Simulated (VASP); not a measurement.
Runs of VASP 6.6.1 on CuO (Tenorite). Symmetry: C2/c, No. 15, monoclinic system. Conventional cell: a = 4.684 Å, b = 3.423 Å, c = 5.129 Å, α = 90.00°, β = 99.54°, γ = 90.00°. Cu (site symmetry -1) is surrounded by 4 O at 1.95 to 1.96 Å. O (site symmetry 2) has 4 Cu at 1.95 to 1.96 Å as nearest neighbours. 

```csv
task,level,potentials or basis,cell,k mesh,cutoff (eV),smearing,gap on the mesh (eV),pressure (GPa),largest force (eV/Å)
single point,PBE,"VASP PAW PBE potentials, release 64 (Cu, O)",as given,10 × 10 × 5,520,gaussian 0.022 eV,none,6.3,0.22
band structure,revTPSS,"VASP PAW PBE potentials, release 64 (Cu, O)",as given,10 × 10 × 5,520,fermi-dirac 0.05 eV,-,1.9,(a)
single point,PBE,"VASP PAW PBE potentials, release 64 (Cu, O)",as given,10 × 10 × 5,520,gaussian 0.012 eV,none,6.3,0.22
single point,PBE,"VASP PAW PBE potentials, release 64 (Cu, O)",as given,10 × 10 × 5,520,fermi-dirac 0.05 eV,none,6.4,0.22
single point,PBE,"VASP PAW PBE potentials, release 64 (Cu, O)",as given,10 × 10 × 5,520,gaussian 0.011 eV,none,6.4,0.22
single point,RPBE,"VASP PAW PBE potentials, release 64 (Cu, O)",as given,10 × 10 × 5,500,gaussian 0.1 eV,none,11.8,0.15
```

Alike in all rows: no spin polarisation.

Question: Fill in the values left out.

Answer: (a) 0.12.

Caveats: the run has no spin polarisation; semilocal functionals often make such compounds metallic where correlation or magnetic order opens a gap, which also shifts bond lengths; the PAW data sets were made with another functional, which shifts forces and pressure a little (some runs).

A k mesh can miss the band edges.

A gap of «none» marks a metal or a gap under the smearing width.

Not every run made on this cell is shown here.

Wall-clock times with 4 atoms in the input: PBE single point (4 runs), 43 to 98 s each; RPBE single point, 3.3 min; revTPSS band structure, 4.9 min. They ran on one MPI rank of various AMD EPYC and Intel Xeon processors. Launch command: `mpirun -np 1 vasp_std > vasp.out`. This isn't a like-for-like benchmark. The hosts were shared, so the times are rough.
